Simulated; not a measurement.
Input of a run:

The input input.yaml:

```yaml
crystal:
  lattice:
    - [-3.556, 3.556, 3.1255]
    - [3.556, -3.556, 3.1255]
    - [3.556, 3.556, -3.1255]
  atoms:
    - { symbol: "Y", position: [0.75, 0.25, 0.5] }
    - { symbol: "Y", position: [0.0, 0.0, 0.0] }
    - { symbol: Cr, position: [0.25, 0.75, 0.5], spin: 4.5 }
    - { symbol: Cr, position: [0.5, 0.5, 0.0], spin: 4.5 }
    - { symbol: O, position: [0.668, 0.85, 0.182] }
    - { symbol: O, position: [0.6, 0.918, 0.682] }
    - { symbol: O, position: [0.668, 0.486, 0.818] }
    - { symbol: O, position: [0.236, 0.918, 0.318] }
    - { symbol: O, position: [0.082, 0.764, 0.682] }
    - { symbol: O, position: [0.15, 0.332, 0.818] }
    - { symbol: O, position: [0.082, 0.4, 0.318] }
    - { symbol: O, position: [0.514, 0.332, 0.182] }
hamiltonian:
  xc: pbe
  pseudopotentials: { kind: paw }
magnetization:
  spin_polarized: true
  initial_magnetization: 9.0
  spin_locking: { lock_magnetization: hard }
kpoints:
  mp_grid: { grid: [5, 5, 5] }
scf:
  occupations: { method: fermi_dirac, width: 0.05 }
  lower_state_search: "off"
output:
  forces: true
  stress: true
  eigenvalues: true
```

Potentials or basis: built-in PAW.

Run with:

```sh
$ dft run input.yaml --threads 4 --pin off --max-ram 11264MiB --backend cpu --events-out ev --progress --plain --runs-dir out
```

Problem. Estimate the pressure.

Solution. 27.7 GPa.

Problem. What does it give for the largest force?

Solution. 5.973 eV/Å.

Stress tensor (GPa, compression positive):
```
21.79  0.00  0.00
 0.00 21.79  0.00
 0.00  0.00 39.63
```

Caveat: the pressure holds a Pulay correction of +0.6 GPa for the finite cutoff; the total moment is fixed, so each spin has its own Fermi level; only a ferromagnetic start was run, and an antiferromagnetic order may lie lower in energy; forces of over 1 eV/Å show positions far from the minimum, so gaps and moduli don't describe the material at rest; the thresholds are loose for stress.

The PBE single point behind this (12 atoms in its input) took 10 s of wall time on 4 threads of Arm Neoverse V2, with a peak memory of 0.76 GiB. The host was shared with other jobs. The program was a development build.
